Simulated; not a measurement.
# Na, bcc: geometry optimisation

Method: DFT, PBE, plane waves (420 eV) with PAW, scalar-relativistic.

k-point mesh 11×11×11, Fermi-Dirac smearing 0.1 eV, no spin polarisation. Cell and atoms relax.

Starting structure:

```cif
data_structure
_symmetry_space_group_name_H-M 'P 1'
_symmetry_Int_Tables_number 1
_cell_length_a 3.6590
_cell_length_b 3.6590
_cell_length_c 3.6590
_cell_angle_alpha 109.471
_cell_angle_beta 109.471
_cell_angle_gamma 109.471
_cell_volume 37.71
loop_
_atom_site_label
_atom_site_type_symbol
_atom_site_fract_x
_atom_site_fract_y
_atom_site_fract_z
_atom_site_occupancy
Na1 Na 0.00000 0.00000 0.00000 1
```

Q: What cell does the relaxation end in?

A: Im-3m with a = 4.197 Å; 36.97 Å³ per atom against 37.71 at the start (-2.0 %).

Q: How much energy does the relaxation gain?

A: 0.3 meV per atom.

Path of the relaxation (the plane waves are chosen anew near the end, which can shift the energy a little):

| step | E − E(final) (meV/atom) | V (Å³/atom) | P (GPa) | max force (eV/Å) |
| --- | --- | --- | --- | --- |
| 0 | 0.33 | 37.709 | -0.14 | 0.000 |
| 1 | 0.22 | 37.579 | -0.12 | 0.000 |
| 2 | -0.01 | 36.968 | 0.00 | 0.000 |
| 3 | 0.00 | 36.968 | 0.00 | 0.000 |

The PBE relaxation behind this took 5.3 s of wall time on one thread (processor not recorded). The program was a development build.
